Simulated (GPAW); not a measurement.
The system is TiO.

```
CELL_PARAMETERS angstrom
3.03100 0.00000 0.00000
-1.51550 2.62492 0.00000
0.00000 0.00000 3.23770
ATOMIC_POSITIONS crystal
Ti 0.66667 0.33333 0.00000
O 0.00000 0.00000 0.50000
```

```yaml
Program: GPAW 26.7.0
Task: relaxation of cell and atoms
Functional: PBEsol
Potentials_or_basis: PAW data sets generated in the run's folder for this functional
Cutoff: 800 eV
Basis: pw
k_mesh: 10 × 10 × 8
Occupations: fermi-dirac, width 0.05 eV
Spin: no spin polarisation
```

At the start: pressure -40.3 GPa; volume 12.88 Å³/atom.

Q: Where does the relaxation end?

A: Over 8 steps the energy falls by 601.1 meV/atom and the volume is 9.47 Å³/atom (-26.5 %); space group P-6m2 (No. 187, to 0.05 Å).

Step by step:
```tsv
step	energy change (eV)	largest force (eV/Å)	pressure (GPa)	volume (Å³)
1	0.0000	0.0000	-40.29	25.76
2	-0.4354	0.0000	-36.59	24.03
3	-1.1959	0.0000	-3.90	19.20
4	-1.1994	0.0000	2.15	18.76
5	-1.2009	0.0000	0.55	18.87
6	-1.2017	0.0000	-0.12	18.92
7	-1.2023	0.0000	-0.35	18.95
8	-1.2023	0.0000	-0.12	18.93
```

Final structure:
```xyz
2
Lattice="2.7939 0.0000 0.0000 -1.3969 2.4196 0.0000 0.0000 0.0000 2.8005" Properties=species:S:1:pos:R:3 pbc="T T T"
Ti    1.3969    0.8065    0.0000
O     0.0000    0.0000    1.4003
```

Caveat: the real-space grid changes only in steps as the cell moves; the volume moved by over 15 % at a fixed basis, so the end points are rough; the volume moved by -27 % from the deposited cell, more than functionals usually miss.

Cost: the PBEsol cell relaxation behind this (2 atoms in its input) needed 3.9 min (wall time) on one thread of Intel Xeon Platinum 8375C (Ice Lake). The host was shared, so the time is rough.
